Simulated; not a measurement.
Computed with DFT PBE, scalar-relativistic, plane waves, PAW, and for the lanthanide a 4f-in-core norm-conserving potential. All cells share a 690 eV cutoff and Γ-centred k meshes spaced at most about 0.3 Å⁻¹ (about 0.25 or finer for metals, 2π included). No spin polarisation.

Temperature and zero-point effects are left out.

Two forms of HoHg were relaxed alike.

A. Space group R-3m (No. 166), trigonal, a = 3.730 Å, c = 13.682 Å. Ho has 6 Hg at 3.14 Å and 6 Ho at 3.73 Å; around Hg lie 6 Ho at 3.14 Å and 6 Hg at 3.73 Å.

B. Space group Pm-3m (No. 221), cubic, a = 3.698 Å. Ho has 8 Hg at 3.20 Å and 6 Ho at 3.70 Å; around Hg lie 8 Ho at 3.20 Å and 6 Hg at 3.70 Å.

Task: Which would you expect to be lower, and how large is the difference?

Result: B is lower, by 132 meV/atom. A has the CuPt (L1_1) type, space group R-3m (No. 166), 27.5 Å³/atom and no gap on its mesh; B has the caesium chloride type, space group Pm-3m (No. 221), 25.3 Å³/atom and no gap. Counting all near atoms (those within 1.25 times the shortest distance at each site; a plus sign parts nearer from farther groups), A has Ho 6+6, Hg 6+6 and B has Ho 8+6, Hg 8+6. The denser one is the lower, and pressure would at first widen the difference. Origin: A, invented; B, reached from a cell as deposited in COD, among other starts.

Spin–orbit coupling, which can matter for Hg, is left out. Cells relaxed within their symmetry can be saddle points.

The lanthanide is trivalent by construction, without f bands, f moments or other valences.
